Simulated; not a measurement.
Input of a run:

File input.yaml:

```yaml
crystal:
  lattice:
    - [3.4152614328, 1.9718021076, 7.2576780084]
    - [-3.4152614328, 1.9718021076, 7.2576780084]
    - [0.0, -3.9436042152, 7.2576780084]
  atoms:
    - { symbol: Te, position: [0.43974779, 0.07765044, 0.72118351] }
    - { symbol: Te, position: [0.07765044, 0.72118351, 0.43974779] }
    - { symbol: Te, position: [0.72118351, 0.43974779, 0.07765044] }
    - { symbol: Te, position: [0.27881649, 0.56025221, 0.92234956] }
    - { symbol: Te, position: [0.92234956, 0.27881649, 0.56025221] }
    - { symbol: Te, position: [0.56025221, 0.92234956, 0.27881649] }
    - { symbol: Cr, position: [0.6661873, 0.6661873, 0.6661873], spin: 3.0 }
    - { symbol: Cr, position: [0.3338127, 0.3338127, 0.3338127], spin: 3.0 }
    - { symbol: Si, position: [0.05220242, 0.05220242, 0.05220242] }
    - { symbol: Si, position: [0.94779758, 0.94779758, 0.94779758] }
hamiltonian:
  xc: pbesol
  pseudopotentials: { kind: paw }
magnetization:
  spin_polarized: true
kpoints:
  mp_grid: { grid: [5, 5, 5] }
scf:
  occupations: { method: fermi_dirac, width: 0.05 }
output:
  forces: true
  stress: true
  eigenvalues: true
relax:
  f_tol: 0.01
  max_steps: 40
  cell: { stress_tol: 0.05 }
```

Potentials or basis: built-in PAW.

Command:

```console
$ dft run input.yaml --threads 4 --pin off --max-ram 11264MiB --backend cpu --events-out ev --progress --plain --runs-dir out
```

Predict the band gap on the k mesh.

0.47 eV, indirect (least direct gap 0.77 eV).

Predict the site moments.

Te -0.06; Cr +2.95; Si +0.03 μB.

Final structure:
```
Te Cr Si
1.0
     3.37087    1.94617    6.81901
    -3.37087    1.94617    6.81901
     0.00000   -3.89235    6.81901
Te Cr Si
6 2 2
Direct
  0.44983 0.07988 0.71857
  0.07988 0.71857 0.44983
  0.71857 0.44983 0.07988
  0.28143 0.55017 0.92012
  0.92012 0.28143 0.55017
  0.55017 0.92012 0.28143
  0.66567 0.66567 0.66567
  0.33433 0.33433 0.33433
  0.05563 0.05563 0.05563
  0.94437 0.94437 0.94437
```

Caveat: odd divisions of the mesh miss points on the zone boundary, where band edges often lie, so the gap on the mesh can be too wide; the plane-wave basis is chosen anew once the cell has moved, so the energies of steps on either side of that aren't comparable; spin-orbit coupling is left out, which moves the levels of the heavy elements; only a ferromagnetic start was run, and an antiferromagnetic order may lie lower in energy. A k mesh can miss the band edges.

Run time: the PBEsol cell relaxation behind this (10 atoms in its input) took 3.8 min (wall time) on 4 threads of Arm Neoverse V2, with a peak memory of 1.5 GiB. The host was shared, so the time is rough. The program was a development build.
